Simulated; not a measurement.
# SrZrO3: candidate structures, part 2 of 3

Which of 2 starting structures gives the lowest energy for SrZrO3? Each is relaxed alike.

DFT PBE, scalar-relativistic, plane waves, PAW.

## 4. Changed: ecutwfc 25.7 Ry

The input, input.yaml:

```yaml
crystal:
  lattice:
    - [-2.8848365775, 2.8848365775, 4.184288115]
    - [2.8848365775, -2.8848365775, 4.184288115]
    - [2.8848365775, 2.8848365775, -4.184288115]
  atoms:
    - { symbol: Sr, position: [0.75, 0.25, 0.5] }
    - { symbol: Sr, position: [0.25, 0.75, 0.5] }
    - { symbol: Zr, position: [0.0, 0.0, 0.0] }
    - { symbol: Zr, position: [0.5, 0.5, 0.0] }
    - { symbol: O, position: [0.19176805, 0.69176805, 0.8835361] }
    - { symbol: O, position: [0.69176805, 0.80823195, 0.5] }
    - { symbol: O, position: [0.30823195, 0.19176805, 0.5] }
    - { symbol: O, position: [0.80823195, 0.30823195, 0.1164639] }
    - { symbol: O, position: [0.25, 0.25, 0.0] }
    - { symbol: O, position: [0.75, 0.75, 0.0] }
basis:
  ecutwfc: "25.7 Ry"
kpoints:
  mp_grid: { grid: [6, 6, 6] }
hamiltonian:
  xc: pbe
scf:
  occupations: { method: gaussian, width: 0.02 }
output:
  forces: true
  eigenvalues: true
  stress: true
relax:
  adjacent_minimum: "off"
  f_tol: 0.01
  max_steps: 80
  cell: { stress_tol: 0.05 }
```

Run with:

```bash
$ dft run input.yaml --threads 1 --pin off --max-ram 2560MiB --backend cpu --events-out ev --progress --plain --runs-dir out
```

The program printed:

```text
Warning: basis.ecutwfc = 349.6663132609458 eV is below the records' recommended 420 eV, and the density's cutoff is lower with it unless basis.ecutrho_ratio is high enough to keep the records' density cutoff: compare with a run at a higher cutoff
Warning: RAYON_NUM_THREADS=1 ignored (pool sized by the plan → 1); use --threads N
The last accepted step is kept in <dir> (removed where the run ends without a failure and the disk answers)
Engine: dft, aarch64-unknown-linux-gnu
Pseudopotentials: kind: paw
Pseudopotential: Sr, paw, valence charge 10, recommended cutoff 420 eV (normal), Sr.paw
Pseudopotential: Zr, paw, valence charge 12, recommended cutoff 420 eV (normal), Zr.paw
Pseudopotential: O, paw, valence charge 6, recommended cutoff 420 eV (normal), O.paw
Functional definition: PBE
  parameter kappa = 0.804
  parameter beta = 0.06672455060314922
  exchange = pbe_x(kappa = kappa, mu = beta*pi^2/3)
  correlation = pbe_c(beta = beta)
Crystal: 10 atoms, lattice volume = 139.291 Å³
Basis set: ecut = 349.6663132609458 eV, 2093 PW (Γ), exchange–correlation on 72×72×72 points (8 copies of the dense FFT grid, shifted against one another)
Bands: 50, of which v1, the nominal top of the filled ones, is band 40 counted from 1 (39 counted from 0)
Symmetry: 16 space group operations
Space group: I4/mcm (ITA 140), of the structure as read, at distance tolerance 5.2e-5 Å
k-points: 30 of 216
Non-local potential: Sr, projectors of the file, l = 0: 3, l = 1: 2, l = 2: 2
Non-local potential: Zr, projectors of the file, l = 0: 3, l = 1: 2, l = 2: 2, l = 3: 2
Non-local potential: O, projectors of the file, l = 0: 2, l = 1: 2, l = 2: 1
PAW form: soft (Blöchl's): semilocal exchange-correlation on the pseudo side does not see the compensation charge
PAW one-centre angular grid: Sr, 110 points (default); XC on 64 Gauss nodes
PAW one-centre angular grid: Zr, 590 points (default); XC on 64 Gauss nodes
PAW one-centre angular grid: O, 110 points (default); XC on 64 Gauss nodes
Initial density: superposition of atomic densities (neutral atoms: chi_scale 0, normalization atom), corrected by the library's trained network
Initial wavefunctions: pseudopotential atomic-orbital guess
Functional: x = pbe(κ = 0.804, μ = 0.2195149727645171), c = pbe(β = 0.06672455060314922)
SCF iter   1: F=—  HF=-18878.121706 eV  |F-HF|=—  |Δ(HF+E_count)|=         —  Δρ=5.31e-3  dr2=9.40e-3  ethr=1.77e-3  ⟨swp⟩=9.6  Hψ=7543  notcnv=0  defer=3
preconditioner: auto → Resta (q_TF=auto, 2.487 Å⁻¹)  ε∞=3.7  [insulator: Δε(μ)=3.685 eV  Ē_g=16.193 eV  σ=0.020 eV  W_gap=1.00  n_scr=26 (ndim 8)  ℏωp=26.7 eV  f_vac=0.002  D(μ)=0.00/eV (n_scr^D=0)  ε∞_Penn≈3.7]
SCF iter   2: F=—  HF=-18878.126792 eV  |F-HF|=—  |Δ(HF+E_count)|=   5.09e-3  Δρ=2.26e-3  dr2=1.81e-3  ethr=1.17e-5  ⟨swp⟩=2.8  Hψ=3271  notcnv=0  defer=106
SCF iter   3: F=—  HF=-18878.128550 eV  |F-HF|=—  |Δ(HF+E_count)|=   1.76e-3  Δρ=1.13e-3  dr2=2.82e-4  ethr=2.26e-6  ⟨swp⟩=2.0  Hψ=1826  notcnv=0  defer=106
SCF iter   4: F=—  HF=-18878.129186 eV  |F-HF|=—  |Δ(HF+E_count)|=   6.36e-4  Δρ=1.25e-4  dr2=1.69e-5  ethr=3.53e-7  ⟨swp⟩=2.0  Hψ=2294  notcnv=0  defer=106
SCF iter   5: F=—  HF=-18878.129273 eV  |F-HF|=—  |Δ(HF+E_count)|=   8.76e-5  Δρ=2.84e-5  dr2=1.20e-6  ethr=2.11e-8  ⟨swp⟩=2.0  Hψ=2283  notcnv=0  defer=106
SCF iter   6: F=—  HF=-18878.129274 eV  |F-HF|=—  |Δ(HF+E_count)|=   3.30e-7  Δρ=2.42e-5  dr2=6.64e-7  ethr=1.51e-9  ⟨swp⟩=2.0  Hψ=2294  notcnv=0  defer=106
SCF iter   7: F=-18878.129273 eV  HF=-18878.129273 eV  |F-HF|=5.93e-10  |Δ(HF+E_count)|=   1.14e-7  Δρ=5.60e-6  dr2=3.98e-8  ethr=1.25e-10  ⟨swp⟩=10.9  Hψ=8102  notcnv=0
SCF 1 converged in 7 iterations: F = -18878.129273 eV  dr2 = 3.98e-8
relax step   1: F+E_penalty+E_count = -18878.12927340 eV  Δ(F+E_penalty+E_count) = +0.000e0 eV  max|allowed force component| = 4.464e-2 eV/Å  Δτ_max = 0.0000 Å  P = +2.889 GPa  Ω = 139.291 Å³  (7 SCF iters, dr2 threshold 1.00e-7 eV, accepted)
Crystal: 10 atoms, lattice volume = 142.948 Å³
Basis set: ecut = 349.6663132609458 eV, 2109 PW (Γ), exchange–correlation on 72×72×72 points (8 copies of the dense FFT grid, shifted against one another)
Initial density: handed on by an earlier stage of this run
Initial wavefunctions: those handed on with the density
iter 1 solved again at ethr=1.08e-5 eV; its pass at ethr=3.10e-3 eV (dr2=8.61e-3 eV) is discarded
SCF iter   1: F=—  HF=-18878.015329 eV  |F-HF|=—  |Δ(HF+E_count)|=         —  Δρ=3.03e-3  dr2=8.55e-3  ethr=1.08e-5  ⟨swp⟩=3.7  Hψ=6796  notcnv=0  defer=1
preconditioner: auto → Resta (q_TF=auto, 2.477 Å⁻¹)  ε∞=3.7  [insulator: Δε(μ)=3.632 eV  Ē_g=16.079 eV  σ=0.020 eV  W_gap=1.00  n_scr=26 (ndim 8)  ℏωp=26.4 eV  f_vac=0.004  D(μ)=0.00/eV (n_scr^D=0)  ε∞_Penn≈3.7]
SCF iter   2: F=—  HF=-18878.013487 eV  |F-HF|=—  |Δ(HF+E_count)|=   1.84e-3  Δρ=1.12e-3  dr2=1.51e-3  ethr=1.07e-5  ⟨swp⟩=2.2  Hψ=2651  notcnv=0  defer=1
SCF iter   3: F=—  HF=-18878.013339 eV  |F-HF|=—  |Δ(HF+E_count)|=   1.48e-4  Δρ=5.93e-4  dr2=3.88e-4  ethr=1.88e-6  ⟨swp⟩=2.3  Hψ=2158  notcnv=0  defer=1
SCF iter   4: F=—  HF=-18878.013473 eV  |F-HF|=—  |Δ(HF+E_count)|=   1.33e-4  Δρ=1.28e-4  dr2=2.06e-5  ethr=4.85e-7  ⟨swp⟩=2.0  Hψ=2386  notcnv=0  defer=1
SCF iter   5: F=—  HF=-18878.013491 eV  |F-HF|=—  |Δ(HF+E_count)|=   1.83e-5  Δρ=6.12e-5  dr2=4.28e-6  ethr=2.58e-8  ⟨swp⟩=2.0  Hψ=2377  notcnv=0  defer=1
SCF iter   6: F=-18878.013490 eV  HF=-18878.013491 eV  |F-HF|=2.11e-7  |Δ(HF+E_count)|=   2.24e-7  Δρ=2.36e-5  dr2=6.60e-7  ethr=1.25e-9  ⟨swp⟩=9.3  Hψ=7232  notcnv=0
the search or the solves at the SCF's close seem to have found levels that the self-consistency loop had missed (the run counts 1). By its estimate they hold under 1e-12 electrons; where the run keeps them, the occupations were computed again with them
SCF 2 converged in 6 iterations: F = -18878.013490 eV  dr2 = 6.60e-7
relax step   2: F+E_penalty+E_count = -18878.01349037 eV  Δ(F+E_penalty+E_count) = +1.158e-1 eV  max|allowed force component| = 4.744e-3 eV/Å  Δτ_max = 0.0077 Å  P = -2.014 GPa  Ω = 142.948 Å³  energy of the carried Pulay correction = -1.244e-1 eV  (6 SCF iters, dr2 threshold 1.00e-6 eV, accepted)
Crystal: 10 atoms, lattice volume = 141.381 Å³
iter 1 solved again at ethr=2.51e-6 eV; its pass at ethr=3.10e-3 eV (dr2=2.01e-3 eV) is discarded
SCF iter   1: F=—  HF=-18878.076814 eV  |F-HF|=—  |Δ(HF+E_count)|=         —  Δρ=1.32e-3  dr2=1.50e-3  ethr=2.51e-6  ⟨swp⟩=2.9  Hψ=6795  notcnv=0  defer=1
preconditioner: auto → Resta (q_TF=auto, 2.481 Å⁻¹)  ε∞=3.7  [insulator: Δε(μ)=3.674 eV  Ē_g=16.135 eV  σ=0.020 eV  W_gap=1.00  n_scr=26 (ndim 8)  ℏωp=26.5 eV  f_vac=0.002  D(μ)=0.00/eV (n_scr^D=0)  ε∞_Penn≈3.7]
SCF iter   2: F=—  HF=-18878.076539 eV  |F-HF|=—  |Δ(HF+E_count)|=   2.75e-4  Δρ=5.30e-4  dr2=2.97e-4  ethr=1.88e-6  ⟨swp⟩=2.0  Hψ=2365  notcnv=0  defer=1
SCF iter   3: F=—  HF=-18878.076603 eV  |F-HF|=—  |Δ(HF+E_count)|=   6.36e-5  Δρ=2.81e-4  dr2=8.67e-5  ethr=3.72e-7  ⟨swp⟩=2.3  Hψ=2080  notcnv=0  defer=1
SCF iter   4: F=—  HF=-18878.076612 eV  |F-HF|=—  |Δ(HF+E_count)|=   9.12e-6  Δρ=5.29e-5  dr2=3.54e-6  ethr=1.08e-7  ⟨swp⟩=2.0  Hψ=2368  notcnv=0  defer=1
SCF iter   5: F=—  HF=-18878.076615 eV  |F-HF|=—  |Δ(HF+E_count)|=   2.64e-6  Δρ=3.05e-5  dr2=1.07e-6  ethr=1.25e-9  ⟨swp⟩=8.9  Hψ=7262  notcnv=0
SCF iter   6: F=-18878.076614 eV  HF=-18878.076614 eV  |F-HF|=1.71e-8  |Δ(HF+E_count)|=   1.30e-7  Δρ=9.89e-6  dr2=1.17e-7  ethr=1.25e-9  ⟨swp⟩=5.5  Hψ=4745  notcnv=0
SCF 3 converged in 6 iterations: F = -18878.076614 eV  dr2 = 1.17e-7
relax step   3: F+E_penalty+E_count = -18878.07661438 eV  Δ(F+E_penalty+E_count) = -6.312e-2 eV  max|allowed force component| = 9.697e-3 eV/Å  Δτ_max = 0.0075 Å  P = -0.026 GPa  Ω = 141.381 Å³  energy of the carried Pulay correction = -7.150e-2 eV  (6 SCF iters, dr2 threshold 1.00e-6 eV, accepted)
[... from here on, the SCF cycles and remarks between the steps are left out ...]
relax step   4: F+E_penalty+E_count = -18878.07825384 eV  Δ(F+E_penalty+E_count) = -1.639e-3 eV  max|allowed force component| = 5.095e-3 eV/Å  Δτ_max = 0.0018 Å  P = +0.014 GPa  Ω = 141.336 Å³  energy of the carried Pulay correction = -6.995e-2 eV  (4 SCF iters, dr2 threshold 7.12e-8 eV, accepted)
relax step   5: F+E_penalty+E_count = -18878.07834556 eV  Δ(F+E_penalty+E_count) = -9.172e-5 eV  max|allowed force component| = 1.730e-4 eV/Å  Δτ_max = 0.0015 Å  P = +0.001 GPa  Ω = 141.334 Å³  energy of the carried Pulay correction = -6.990e-2 eV  (5 SCF iters, dr2 threshold 1.19e-8 eV, accepted)
relax step   6: F+E_penalty+E_count = -18878.15247153 eV  Δ(F+E_penalty+E_count) = -7.413e-2 eV  max|allowed force component| = 1.578e-3 eV/Å  Δτ_max = 0.0000 Å  P = +0.498 GPa  Ω = 141.334 Å³  stress off target by 5.20e-1 GPa  SCF on the basis re-selected at this cell (its energy is not comparable with the rows above)  (7 SCF iters)
relax step   7: F+E_penalty+E_count = -18878.13973686 eV  Δ(F+E_penalty+E_count) = +1.273e-2 eV  max|allowed force component| = 2.534e-4 eV/Å  Δτ_max = 0.0032 Å  P = +0.059 GPa  Ω = 141.731 Å³  energy of the carried Pulay correction = -1.346e-2 eV  (4 SCF iters, dr2 threshold 6.77e-7 eV, accepted)
relax step   8: F+E_penalty+E_count = -18878.13792354 eV  Δ(F+E_penalty+E_count) = +1.813e-3 eV  max|allowed force component| = 4.923e-6 eV/Å  Δτ_max = 0.0004 Å  P = +0.000 GPa  Ω = 141.785 Å³  energy of the carried Pulay correction = -1.528e-2 eV  (4 SCF iters, dr2 threshold 9.25e-9 eV, accepted)
relax step   9: F+E_penalty+E_count = -18878.15209741 eV  Δ(F+E_penalty+E_count) = -1.417e-2 eV  max|allowed force component| = 4.127e-4 eV/Å  Δτ_max = 0.0000 Å  P = +0.054 GPa  Ω = 141.785 Å³  stress off target by 6.36e-2 GPa  SCF on the basis re-selected at this cell (its energy is not comparable with the rows above)  (6 SCF iters)
relax step  10: F+E_penalty+E_count = -18878.15034043 eV  Δ(F+E_penalty+E_count) = +1.757e-3 eV  max|allowed force component| = 4.454e-5 eV/Å  Δτ_max = 0.0006 Å  P = +0.002 GPa  Ω = 141.838 Å³  energy of the carried Pulay correction = -1.769e-3 eV  (4 SCF iters, dr2 threshold 1.01e-8 eV, accepted)
iter 1 solved again at ethr=7.23e-7 eV; its pass at ethr=3.10e-3 eV (dr2=5.78e-4 eV) is discarded
SCF iter   1: F=—  HF=-18878.152560 eV  |F-HF|=—  |Δ(HF+E_count)|=         —  Δρ=2.94e-5  dr2=1.11e-7  ethr=7.23e-7  ⟨swp⟩=3.9  Hψ=11533  notcnv=0
eigensolver tolerance schedule: the retry pair's looser diagonalisation over-reported the residual by 5217.93 of it (diagonalisation noise at an unbounded share of the residual, at the tolerance the schedule requests for it); recorded, not acted on — ethr = c·dr2/N_el stays at c = 1.0e-1
preconditioner: auto → Resta (q_TF=auto, 2.480 Å⁻¹)  ε∞=3.7  [insulator: Δε(μ)=3.662 eV  Ē_g=16.117 eV  σ=0.020 eV  W_gap=1.00  n_scr=26 (ndim 8)  ℏωp=26.5 eV  f_vac=0.002  D(μ)=0.00/eV (n_scr^D=0)  ε∞_Penn≈3.7]
SCF iter   2: F=—  HF=-18878.152646 eV  |F-HF|=—  |Δ(HF+E_count)|=   8.52e-5  Δρ=1.42e-5  dr2=2.84e-8  ethr=1.38e-10  ⟨swp⟩=3.6  Hψ=4003  notcnv=0  defer=1
SCF iter   3: F=—  HF=-18878.152647 eV  |F-HF|=—  |Δ(HF+E_count)|=   1.77e-6  Δρ=6.24e-6  dr2=4.47e-9  ethr=3.55e-11  ⟨swp⟩=2.0  Hψ=1899  notcnv=0  defer=1
SCF iter   4: F=—  HF=-18878.152648 eV  |F-HF|=—  |Δ(HF+E_count)|=   4.02e-7  Δρ=8.23e-7  dr2=7.50e-10  ethr=5.58e-12  ⟨swp⟩=2.0  Hψ=2396  notcnv=0  defer=1
SCF iter   5: F=-18878.152648 eV  HF=-18878.152648 eV  |F-HF|=6.18e-11  |Δ(HF+E_count)|=  1.38e-10  Δρ=2.57e-7  dr2=9.10e-11  ethr=1.00e-12  ⟨swp⟩=5.4  Hψ=6760  notcnv=0
SCF 11 converged in 5 iterations: F = -18878.152648 eV  dr2 = 9.10e-11
relax step  11: F+E_penalty+E_count = -18878.15264784 eV  Δ(F+E_penalty+E_count) = -2.307e-3 eV  max|allowed force component| = 8.407e-5 eV/Å  Δτ_max = 0.0000 Å  P = +0.006 GPa  Ω = 141.838 Å³  stress off target by 8.61e-3 GPa  SCF on the basis re-selected at this cell (its energy is not comparable with the rows above)  (5 SCF iters)
basis re-selected at this cell: Δ(F+E_penalty+E_count) = -2.307e-3 eV, ΔP = +0.003 GPa vs the last step (what re-selecting the basis moved, of the pressure what is left beyond the Pulay correction that the steps carried, after the strain that the cell walked since its last selection, with what the two solves' SCF thresholds leave and, on support functions, any second-order correction that the steps lacked; it is no measure of the basis error at this ecutwfc). This SCF's stress stands 8.61e-3 GPa from its target on what of the cell is left free (relax.cell.stress_tol is 5.00e-2 GPa) and its largest allowed force component is 8.41e-5 eV/Å (relax.f_tol is 1.00e-2 eV/Å): within both
SCF converged after 5 iterations
Free energy (F): -18878.152648 eV
Harris-Foulkes:  -18878.152648 eV  (|F-HF|=6.18e-11)
Internal energy: -18878.152648 eV  (E = F + TS)
E sigma→0 (E₀):  -18878.152648 eV
Fermi energy:    10.597202 eV
--- Per-component energies (eV) ---
  E_band       = -341.831812
  E_kinetic    = 2221.164140
  E_local      = -4486.936125  (includes V_loc(G=0)·N_el)
  E_nonlocal   = 836.387718
  E_hartree    = 1410.346593
  E_xc         = -1122.147886
  E_vxc        = -1283.035128  (∫ρ·V_xc dr)
  E_paw        = -12240.726704  (= ΣΔE_a)
  E_vpaw       = -450.126840  (= ΣTr[D̂ρ^β])
  E_aug_tail   = 0.020854  (compensation charges beyond the density's cutoff)
  E_ewald      = -5496.261238
  E_smearing   = -0.000000  (= −TS)
  E_closure    = -0.000000  (closes the sum)
  Σ components = -18878.152648   (vs F -18878.152648, Δ=0.00e0)
--- Forces (eV/Å), atoms counted from 1 ---
  atom   1  Sr    -0.00000000     0.00000000     0.00000000
  atom   2  Sr    -0.00000000     0.00000000     0.00000000
  atom   3  Zr    -0.00000000     0.00000000     0.00000000
  atom   4  Zr    -0.00000000    -0.00000000     0.00000000
  atom   5  O      0.00008407     0.00008407     0.00000000
  atom   6  O     -0.00008407     0.00008407     0.00000000
  atom   7  O      0.00008407    -0.00008407     0.00000000
  atom   8  O     -0.00008407    -0.00008407     0.00000000
  atom   9  O      0.00000000    -0.00000000     0.00000000
  atom  10  O     -0.00000000     0.00000000     0.00000000
  max |Σ_I F_I| component: 1.02e-17 eV/Å
--- Stress (GPa, compression-positive) ---
        0.008611       0.000000       0.000000
        0.000000       0.008611      -0.000000
        0.000000       0.000000      -0.000137
  P = ⅓ Tr σ = 0.0057 GPa (0.057 kbar)
--- Band table (eV; the first three rows and the last of 30) ---
  k-point 0: bands = ["-38.1584", "-38.1480", "-23.8571", "-23.8285", "-16.5468", "-16.5075", "-16.5075", "-16.3219", "-16.2770", "-16.2770", "-7.5608", "-7.5376", "-7.2105", "-6.4626", "-6.4626", "-6.3281", "-6.0551", "-6.0551", "-5.8075", "-5.5937", "-5.5937", "-5.4323", "5.1998", "5.3141", "5.6873", "5.7517", "5.7868", "5.7868", "7.2531", "7.2925", "7.2925", "7.8629", "8.0930", "8.0930", "8.2751", "8.5899", "8.6720", "8.6720", "8.6844", "8.6844", "12.4279", "12.4279", "12.7387", "13.7229", "14.0809", "14.9861", "15.4273", "15.5766", "15.5766", "15.6047"]
  k-point 1: bands = ["-38.1575", "-38.1489", "-23.8548", "-23.8308", "-16.5494", "-16.5106", "-16.4488", "-16.3401", "-16.3200", "-16.2750", "-7.6338", "-7.4171", "-7.1289", "-6.6553", "-6.5245", "-6.4977", "-6.0046", "-5.8337", "-5.8035", "-5.6596", "-5.5777", "-5.2871", "5.1966", "5.4198", "5.6064", "5.9300", "5.9402", "6.1000", "6.8522", "7.2007", "7.2715", "7.6244", "7.6518", "7.9426", "8.0719", "8.4930", "8.5096", "8.5228", "8.5572", "8.7367", "12.4794", "12.8881", "13.1937", "14.2519", "14.4321", "14.9724", "15.1341", "15.6007", "15.7423", "15.7653"]
  k-point 2: bands = ["-38.1556", "-38.1507", "-23.8504", "-23.8353", "-16.5547", "-16.5170", "-16.4613", "-16.3267", "-16.3162", "-16.2709", "-7.7863", "-7.2523", "-7.0767", "-6.9800", "-6.7222", "-6.4305", "-5.9010", "-5.7955", "-5.7240", "-5.5856", "-5.4843", "-5.0738", "5.1818", "5.2559", "5.3627", "5.7955", "6.3077", "6.5161", "7.0273", "7.1026", "7.1563", "7.2980", "7.3720", "7.4460", "7.6528", "8.0106", "8.2820", "8.4352", "8.4818", "8.7628", "12.5937", "13.7822", "13.9675", "14.4324", "14.7573", "15.1950", "15.6131", "15.7755", "16.0311", "16.3504"]
  k-point 29: bands = ["-38.1555", "-38.1509", "-23.8483", "-23.8376", "-16.5579", "-16.5165", "-16.5165", "-16.3075", "-16.2705", "-16.2705", "-7.9642", "-7.3640", "-7.1240", "-6.7373", "-6.7373", "-6.3474", "-5.8795", "-5.8795", "-5.7608", "-5.4064", "-5.4064", "-5.1296", "5.1308", "5.1945", "5.3257", "5.5741", "6.5886", "6.5886", "6.9236", "7.0971", "7.0971", "7.1630", "7.1630", "7.6170", "7.7782", "7.7782", "8.0556", "8.6302", "8.6393", "8.6393", "12.9863", "14.0420", "14.0420", "14.6092", "14.9698", "14.9698", "15.1354", "15.1935", "15.8258", "16.4874"]
--- Relaxed structure (8 steps of the walk, 8 accepted, 3 SCFs on fresh bases) ---
  F+E_penalty+E_count = -18878.15264784 eV   max|allowed force component| = 8.407e-5 eV/Å   (the final SCF, on the basis selected at the relaxed cell)
  cell:  # Å, volume = 141.8377 Å³
    - [-2.905540071697652, 2.905540071697652, 4.200276189960301]
    - [2.905540071697652, -2.905540071697652, 4.200276189960301]
    - [2.905540071697652, 2.905540071697652, -4.200276189960301]
  atoms:
    - { symbol: Sr, position: [0.75, 0.24999999999999994, 0.49999999999999994] }
    - { symbol: Sr, position: [0.24999999999999994, 0.75, 0.49999999999999994] }
    - { symbol: Zr, position: [4.0401502965965645e-20, -1.8791396728356654e-20, 2.161010623760897e-20] }
    - { symbol: Zr, position: [0.49999999999999994, 0.49999999999999994, 2.161010623760853e-20] }
    - { symbol: O, position: [0.19189992503160425, 0.6918999250316041, 0.8837998500632084] }
    - { symbol: O, position: [0.6918999250316039, 0.8081000749683956, 0.4999999999999999] }
    - { symbol: O, position: [0.3081000749683957, 0.19189992503160416, 0.4999999999999999] }
    - { symbol: O, position: [0.8081000749683958, 0.30810007496839575, 0.11620014993679154] }
    - { symbol: O, position: [0.24999999999999997, 0.24999999999999997, 2.1610106237609692e-20] }
    - { symbol: O, position: [0.7499999999999998, 0.7499999999999998, 2.161010623760972e-20] }
```

It took 2.2 min on 1 thread of Arm Neoverse V1, shared host; peak memory 0.44 GiB.

| run | ending | energy change | pressure (GPa) | gap (eV) | force (eV/Å) | cycles | time |
| --- | --- | --- | --- | --- | --- | --- | --- |
| step 3 | converged | 0 | 0.0 | 3.66 | 0.00 | - | 2 min |
| variant | converged | +55.0 meV/atom | 0.0 | 3.66 | 0.00 | - | 2.2 min |

Changing the cutoff moves the energy by +55.0 meV/atom, and the final volume goes from 141.69 to 141.84 Å³. The lower cutoff gives the higher energy: the smaller basis describes the state less well. The log warns that the cutoff is under what these potentials recommend, so the shift is basis error. These settings are too coarse to quote as the system's properties.

## 5. Candidate B: structure listed in a database for this formula (Pm-3m, No. 221)

It takes space group Pm-3m (No. 221, cubic). Conventional cell: a = 4.198 Å, b = 4.198 Å, c = 4.198 Å, α = 90.00°, β = 90.00°, γ = 90.00°. Around Sr (site symmetry m-3m) lie 12 O at 2.97 Å. Zr (site symmetry m-3m) has 6 O at 2.10 Å in its first shell of neighbours. O (site symmetry 4/mmm) is surrounded by 2 Zr at 2.10 Å and 4 Sr at 2.97 Å.

```
Sr Zr O
1.0
     4.19759    0.00000    0.00000
     0.00000    4.19759    0.00000
     0.00000    0.00000    4.19759
Sr Zr O
1 1 3
Cartesian
  2.0988 2.0988 2.0988
  0.0000 0.0000 0.0000
  0.0000 2.0988 0.0000
  0.0000 0.0000 2.0988
  2.0988 0.0000 0.0000
```

## 6. Probe: one point at the start (candidate B)

The input, input.yaml:

```yaml
crystal:
  lattice:
    - [4.197594, 0.0, 0.0]
    - [0.0, 4.197594, 0.0]
    - [0.0, 0.0, 4.197594]
  atoms:
    - { symbol: Sr, position: [0.5, 0.5, 0.5] }
    - { symbol: Zr, position: [0.0, 0.0, 0.0] }
    - { symbol: O, position: [0.0, 0.5, 0.0] }
    - { symbol: O, position: [0.0, 0.0, 0.5] }
    - { symbol: O, position: [0.5, 0.0, 0.0] }
basis:
  ecutwfc: 420
kpoints:
  mp_grid: { grid: [4, 4, 4] }
hamiltonian:
  xc: pbe
scf:
  occupations: { method: gaussian, width: 0.1 }
  lower_state_search: "off"
output:
  forces: true
  stress: true
  eigenvalues: true
```

Run with:

```bash
$ dft run input.yaml --threads 1 --pin off --max-ram 2560MiB --backend cpu --events-out ev --progress --plain --runs-dir out
```

The program printed (excerpt; [...] marks lines left out):

```text
[...]
SCF converged after 6 iterations
Free energy (F): -9439.139167 eV
[...]
E sigma→0 (E₀):  -9439.139167 eV
Fermi energy:    10.235745 eV
[...]
--- Forces (eV/Å), atoms counted from 1 ---
  atom   1  Sr     0.00000000     0.00000000    -0.00000000
  atom   2  Zr     0.00000000    -0.00000000    -0.00000000
  atom   3  O      0.00000000     0.00000000     0.00000000
  atom   4  O      0.00000000     0.00000000     0.00000000
  atom   5  O      0.00000000    -0.00000000     0.00000000
[...]
--- Stress (GPa, compression-positive) ---
       -2.660473       0.000000       0.000000
        0.000000      -2.660473      -0.000000
        0.000000       0.000000      -2.660473
  P = ⅓ Tr σ = -2.6605 GPa (-26.605 kbar)
--- Band table (eV; the first three rows and the last of 10) ---
[... band rows left out ...]
[...]
```

It took 1.5 s on 1 thread of Arm Neoverse V1, shared host; peak memory 0.31 GiB.

Read-out: pressure -2.7 GPa, largest force 0.00 eV/Å, gap on this mesh 3.28 eV. By this gap the next run takes a mesh of 6×6×6 and a smearing of 0.02 eV.

[end of part 2 of 3]
